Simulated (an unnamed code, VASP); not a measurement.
**One calculation of CuI, two programs**

INCAR

```
  PREC = Accurate
  ENCUT = 520
  EDIFF = 1E-7
  ISMEAR = -1
  SIGMA = 0.05
  LREAL = False
  LASPH = True
  NELM = 80
  ALGO = Normal
  ISIF = 2
  LWAVE = False
  LCHARG = False
  GGA = PS
  NBANDS = 26
```

KPOINTS

```
regular mesh
0
Gamma
  7 7 4
```

POSCAR

```
CuI
1.0
    4.2220161286      0.0000000000      0.0000000000
   -2.1110080643      3.6563732225      0.0000000000
    0.0000000000      0.0000000000      6.9452655108
I Cu
2 2
Direct
    0.6666666667      0.3333333333      0.8850000000
    0.3333333333      0.6666666667      0.3850000000
    0.6666666667      0.3333333333      0.5000000000
    0.3333333333      0.6666666667      0.0000000000
```

input.yaml

```yaml
crystal:
  lattice:
    - [4.2220161286, 0.0, 0.0]
    - [-2.1110080643, 3.6563732225, 0.0]
    - [0.0, 0.0, 6.9452655108]
  atoms:
    - { symbol: I, position: [0.6666666667, 0.3333333333, 0.885] }
    - { symbol: I, position: [0.3333333333, 0.6666666667, 0.385] }
    - { symbol: Cu, position: [0.6666666667, 0.3333333333, 0.5] }
    - { symbol: Cu, position: [0.3333333333, 0.6666666667, 0.0] }
hamiltonian:
  xc: pbesol
  pseudopotentials: { kind: paw }
kpoints:
  mp_grid: { grid: [7, 7, 4] }
scf:
  occupations: { method: fermi_dirac, width: 0.05 }
output:
  forces: true
  stress: true
  eigenvalues: true
  write_density: true
  write_potential: true
  elf: true
  volumetric_format: npy
```

Change from the starting cell: volume scaled by 0.94.

Alike in both runs: task single point; functional PBEsol; k mesh 7 × 7 × 4; occupations fermi-dirac, width 0.05 eV; no spin polarisation.

```csv
,VASP,unnamed code
version,VASP 6.6.1,unnamed code
potentials or method,"VASP PAW PBE potentials, release 64 (I, Cu)",unnamed-code PAW
plane-wave cutoff (eV),520,420
valence electrons in the cell,36,72
```

The unnamed code gave:

| Item | Value |
| --- | --- |
| gap on the k mesh at the Fermi level (eV) | 1.16 |
| least direct gap on the mesh (eV) | 1.16 |
| pressure (GPa) | -0.9 |
| largest component of the traceless stress (GPa) | 0.89 |
| rms of the force components (eV/Å) | 0.115 |

Problem. Which values does VASP return?

Solution. gap on the k mesh at the Fermi level (eV): 1.18; least direct gap on the mesh (eV): 1.18; pressure (GPa): -0.8; largest component of the traceless stress (GPa): 0.90; rms of the force components (eV/Å): 0.117.

Atom by atom the forces differ by 0.001 eV/Å (rms over components). The two sets of potentials don't hold the same shells in valence.

Caveats: spin-orbit coupling is left out, which moves the levels of the heavy elements; the PAW data sets were made with another functional, which shifts forces and pressure a little (VASP); odd divisions of the mesh miss points on the zone boundary, where band edges often lie, so the gap on the mesh can be too wide (unnamed code); the PAW data sets come from PBE, with cores solved anew for the run's functional, which leaves a small shift of forces and pressure (unnamed code).

How long it took:

- unnamed code: 11 s of wall time on 1 thread of an Intel Xeon at 2.3 GHz, started by `dft run input.yaml --threads 1 --pin off --max-ram 3584MiB --backend cpu --events-out ev --progress --plain --runs-dir out`.

Each run was timed once on a host shared with other jobs, which can slow it. A time includes anything else that the run computed. The unnamed code was a development build. These times show the scale of the cost.
